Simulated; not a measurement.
91Zr nuclear quadrupole resonance in ZrO₂

Cell: a Materials Project structure (computed, not necessarily an observed phase), taken as it stands.

```cif
data_ZrO2
_symmetry_space_group_name_H-M 'Pnma'
_symmetry_Int_Tables_number 62
_cell_length_a 20.0840
_cell_length_b 3.2868
_cell_length_c 5.0483
_cell_angle_alpha 90.000
_cell_angle_beta 90.000
_cell_angle_gamma 90.000
loop_
_atom_site_label
_atom_site_type_symbol
_atom_site_symmetry_multiplicity
_atom_site_Wyckoff_symbol
_atom_site_fract_x
_atom_site_fract_y
_atom_site_fract_z
Zr1 Zr 4 c 0.5694 0.2500 0.0749
Zr2 Zr 4 c 0.6894 0.7500 0.5758
O9 O 4 c 0.5125 0.7500 0.2072
O10 O 4 c 0.6380 0.2500 0.3929
O11 O 4 c 0.6191 0.7500 0.8840
O12 O 4 c 0.7607 0.7500 0.2561
```

One atom of each set is listed.

The numbers come from a DFT calculation (PBE, plane waves and PAW (field gradients read without the response of the frozen cores, which leaves them typically 4 to 6 % off), scalar-relativistic, 420 eV cutoff, Γ-centred 2×7×5 k-points, Fermi–Dirac smearing 0.02 eV).

91Zr: I = 5/2, Q = -176.0 mb (year-2017 value). Static lattice, zero field.

Sites with a gradient: Zr1 (4 atoms; 6 O at 2.11–2.18 Å); Zr2 (4 atoms; 6 O at 2.10–2.16 Å).

Problem. The simulated spectrum has lines at 4.96, 7.61, 7.82, 9.52, 17.3 MHz. Sort them into the sets that belong together, and say which site each set most likely comes from.

Solution. For I = 5/2 and η = 0 the lines are 3|C_Q|/20 and twice that; η pulls their ratio below 2. At large η the states mix, and weaker lines appear at sums of the main ones; lines under 5 % of the strongest are left out. Zr1: 7.82, 9.52, 17.3 MHz (|C_Q| = 34.6 MHz, η = 0.77). Zr2: 4.96, 7.61 MHz (|C_Q| = 26.5 MHz, η = 0.50).

The sites follow from the calculation. Like point charges on the first shell alone (each adding as 1/d³) would give the same order.

At this cell the principal stresses reach 5 GPa in size with PBE, which can matter for small gradients. The largest force is 0.4 eV/Å, so the atoms aren't at the calculated equilibrium and relaxing them would move these values. Without spin–orbit coupling (the program notes it for Zr) the gradients can shift by some per cent, and by up to a factor of two, as the program warns.

The run took 27 s of wall time (27 s of CPU time) and 1.1 GiB at its peak, on 1 thread of AMD EPYC 9R45 (Zen 5) (x86_64; 16 cores open to the job, memory cap 3.0 GiB, no GPU), a shared host with a load of 0.2 a core.
